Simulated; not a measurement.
# Al: Al interstitial

These are results of an electronic-structure code, DFT PBE, scalar-relativistic, plane waves, PAW, not measurements. (420 eV cutoff, 4×4×4 k-mesh, Gaussian smearing of 0.10 eV, no spin polarisation)

Host crystal, relaxed:

```xyz
1
Lattice="0.0000 2.0208 2.0208 2.0208 0.0000 2.0208 2.0208 2.0208 0.0000" Properties=species:S:1:pos:R:3 pbc="T T T"
Al    0.0000    0.0000    0.0000
```

Supercell of 27 atoms, rows in host cell vectors: 0 0 -3; 0 -3 0; -3 0 0. Atoms relax at the host's cell from a start displaced at random by 0.06 Å near the defect, so other minima may exist. The cell is small, so energies carry finite-size errors of tenths of an eV. The host is a metal. Atoms are taken from and returned to the elements' standard states.

Defect: Al interstitial at (0.250, 0.250, 0.250) of the host cell.

(1) What is the formation energy of the neutral defect?

(2) Does the neutral defect carry a moment, and how do its surroundings relax?

Results:

(1) 3.61 eV.

(2) The neutral run had no spin polarisation, so a moment wasn't tested. The nearest neighbours before are 4 Al at 1.75 Å; after relaxation the atoms near the site are 1 Al at 2.33 Å, 4 Al at 2.44 Å, 1 Al at 2.78 Å; the largest move is 1.44 Å.

Timing: 3 of the runs behind this took 1.9 s to 10 min of wall time each, on 1 to 4 threads of Arm Neoverse V1 (where recorded). For example: PBE single point (27 atoms), 4.4 s on 4 threads; PBE relaxation (28 atoms), 10 min on 4 threads. The times give a sense of scale, and aren't a controlled comparison. Some machines were shared with other jobs. The program was a development build.
